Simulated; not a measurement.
**Hf3N2: a faulty run and its cure**

Someone meant to compute Hf3N2 with r2SCAN, plane waves and PAW and wrote this input.

```yaml
crystal:
  lattice:
    - [3.0122814446, 1.7391415029, 15.0522068998]
    - [-3.0122814446, 1.7391415029, 15.0522068998]
    - [0.0, -3.4782830058, 15.0522068998]
  atoms:
    - { symbol: Hf, position: [0.999074, 0.999074, 0.999074] }
    - { symbol: Hf, position: [0.776915, 0.776915, 0.776915] }
    - { symbol: Hf, position: [0.222894, 0.222894, 0.222894] }
    - { symbol: "N", position: [0.387516, 0.387516, 0.387516] }
    - { symbol: "N", position: [0.502501, 0.502501, 0.502501] }
basis:
  ecutwfc: 500
kpoints:
  mp_grid: { grid: [6, 6, 6] }
hamiltonian:
  xc: r2scan
scf:
  occupations: { method: gaussian, width: 0.1 }
  max_iter: 53
output:
  forces: true
  stress: true
  eigenvalues: true
```

Command:

```bash
dft run input.yaml --threads 1 --pin off --max-ram 2560MiB --backend cpu --events-out ev --progress --plain --runs-dir out
```

Output, shortened (HF is the Harris–Foulkes energy, dr2 the density residual in eV):

```text
basis.fft_grid_basis auto: the FFT boxes are laid along the combinations [[1, 0, -1], [0, 1, -1], [0, 0, 1]] of the cell's own vectors, 6.025, 6.025 and 15.449 Å long. The dense box has 45×45×120 points. Along the cell's own vectors, as sized, it would have 120×120×120, 7.11 times as many. Of the 6 symmetry operations that the crystal satisfies within crystal.symmetry.tolerance (time reversal apart …
band count auto-derived: 57, from the close of a first SCF at 53 (N_el = 88.0; filled up to band 44; 53 by the electrons, moments and atoms)
Pseudopotential: Hf, paw, valence charge 26, recommended cutoff 500 eV (meta_gga)
Pseudopotential: N, paw, valence charge 5, recommended cutoff 500 eV (meta_gga)
Crystal: 5 atoms, lattice volume = 473.132 Å³
Basis set: ecut = 500 eV, 11935 PW (Γ), FFT grids on a1−a3, a2−a3, a3, exchange–correlation on 180×180×480 points (64 copies of the dense FFT grid, shifted against one another)
Bands: 53, of which v1, the nominal top of the filled ones, is band 44 counted from 1 (43 counted from 0)
Symmetry: 6 space group operations
Space group: R3m (ITA 160), of the structure as read, at distance tolerance 7.8e-5 Å
k-points: 32 of 216 (time reversal used)
PAW frozen core: Hf, regenerated for the run's functional (the file was generated under x = pbe(κ = 0.804, μ = 0.2195), c = pbe(β = 0.0667))
PAW frozen core: N, regenerated for the run's functional (the file was generated under x = pbe(κ = 0.804, μ = 0.2195), c = pbe(β = 0.0667))
Initial density: superposition of atomic densities, corrected by the library's trained network
SCF iter   1: HF=-47935.801203 eV  Δρ=5.44e-2  dr2=4.27e1  dr2_τ=1.66e0
SCF iter   2: HF=-47957.393569 eV  Δρ=1.59e-1  dr2=4.86e2  dr2_τ=2.49e1  recentre
SCF iter   3: HF=-47938.303497 eV  Δρ=8.69e-2  dr2=1.97e2  dr2_τ=7.83e0
SCF iter   4: HF=-47934.923556 eV  Δρ=2.64e-2  dr2=2.53e1  dr2_τ=7.03e-1
   ...
SCF iter  26: HF=-47934.428016 eV  Δρ=6.36e-6  dr2=6.92e-7  dr2_τ=1.93e-8
SCF iter  27: HF=-47934.428016 eV  Δρ=2.82e-6  dr2=1.65e-7  dr2_τ=6.49e-9
SCF iter  28: F=-47934.428016 eV  HF=-47934.428016 eV  Δρ=1.50e-6  dr2=6.54e-8  dr2_τ=1.34e-9
SCF 1, on 53 bands, converged in 28 iterations: F = -47934.428016 eV; the run's SCF on all bands comes behind
The result of the SCF on 53 bands, without a stress, told ahead of the SCF on all bands, whose result is the run's:
SCF converged after 28 iterations
Free energy (F): -47934.428016 eV
E sigma→0 (E₀):  -47934.372666 eV
Entropy (-TS):   -0.110699 eV (-22.140 meV/atom)
Fermi energy:    -0.083240 eV
--- Forces (eV/Å), atoms counted from 1 ---
  atom   1  Hf    -0.00000000     0.00000000     0.81913448
  atom   2  Hf     0.00000000     0.00000000    -0.13813732
  atom   3  Hf     0.00000000    -0.00000000    -0.89419413
  atom   4  N     -0.00000000    -0.00000000    -0.08201005
  atom   5  N     -0.00000000     0.00000000     0.29527972
```

Task: The run converged, but its numbers aren't those of the intended crystal and state. Why?

Result: The fault is lattice vectors in bohr read as angstrom. Every length is 1.89 times too long, so the atoms are nearly free. The cure is the vectors in angstrom.

The change to the input (which also takes the mesh and iteration limit of the reference run):

```diff
 crystal:
   lattice:
-    - [3.0122814446, 1.7391415029, 15.0522068998]
-    - [-3.0122814446, 1.7391415029, 15.0522068998]
-    - [0.0, -3.4782830058, 15.0522068998]
+    - [1.594030058, 0.9203136831, 7.9652816906]
+    - [-1.594030058, 0.9203136831, 7.9652816906]
+    - [0.0, -1.8406273662, 7.9652816906]
 kpoints:
-  mp_grid: { grid: [6, 6, 6] }
+  mp_grid: { grid: [12, 12, 12] }
 scf:
-  max_iter: 53
```

Result of the mended run: a pressure of -2.02 GPa, no gap. The faulty run's energy lay 8.39 eV per atom higher.

Time of the mended run: 110 s on 1 thread of Intel(R) Xeon(R) 6975P-C (Granite Rapids), with other jobs on the host, peak memory 0.98 GiB.